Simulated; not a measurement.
Runs of the program on Zr2CN. Symmetry: R-3m, No. 166, trigonal system. The conventional cell has a = 3.290 Å, b = 3.290 Å, c = 16.118 Å, α = 90.00°, β = 90.00°, γ = 120.00°. Zr (site symmetry 3m) has 3 C at 2.32 Å and 3 N at 2.34 Å as nearest neighbours. N (site symmetry -3m) is surrounded by 6 Zr at 2.34 Å. C (site symmetry -3m) is surrounded by 6 Zr at 2.32 Å. The cell comes from a database or a generator and needn't be the stable form of this composition.

```tsv
task	level	potentials or basis	cutoff (eV)	basis error allowed	gap on the mesh (eV)	pressure (GPa)	largest force (eV/Å)
band structure	PBEsol	all-electron PAW datasets made for the crystal	300	-	-	-5.8	0.09
band structure	PBEsol	all-electron LAPW, scalar-relativistic	252	0.002 eV/atom	-	-5.8	0.09
band structure	LDA	all-electron LAPW, scalar-relativistic	251	0.002 eV/atom	-	-10.3	(a)
phonons	PBEsol	all-electron LAPW, scalar-relativistic	266	0.002 eV/atom	none	-	0.09
density of states	PBEsol	all-electron PAW datasets made for the crystal	300	-	none	-5.8	0.09
```

Alike in all rows: no spin polarisation; cell as given; k mesh 9 × 9 × 9; smearing fermi-dirac 0.05 eV.

Q: Fill in the values left out.

A: (a) 0.11.

Caveats: a metal's response needs a denser mesh (some runs); the program warned that the printed levels may be off, so bands, gaps and densities of states are rough (some runs).

A k mesh can miss the band edges, and the runs leave out spin-orbit coupling on Zr.

A gap of «none» marks a metal or a gap under the smearing width.

The runs don't all hold the same shells in valence.

Timing: 5 timed runs behind this took 11 s to 6.9 min of wall time each (median 28 s), on 2 threads of Arm Neoverse V2. Among them: PBEsol band structure (2 runs, 4 atoms), 14 to 30 s each; LDA band structure (4 atoms), 28 s; PBEsol phonon run, 6.9 min. The times give a sense of scale, and aren't a controlled comparison. The hosts were shared with other jobs. The program was a development build.
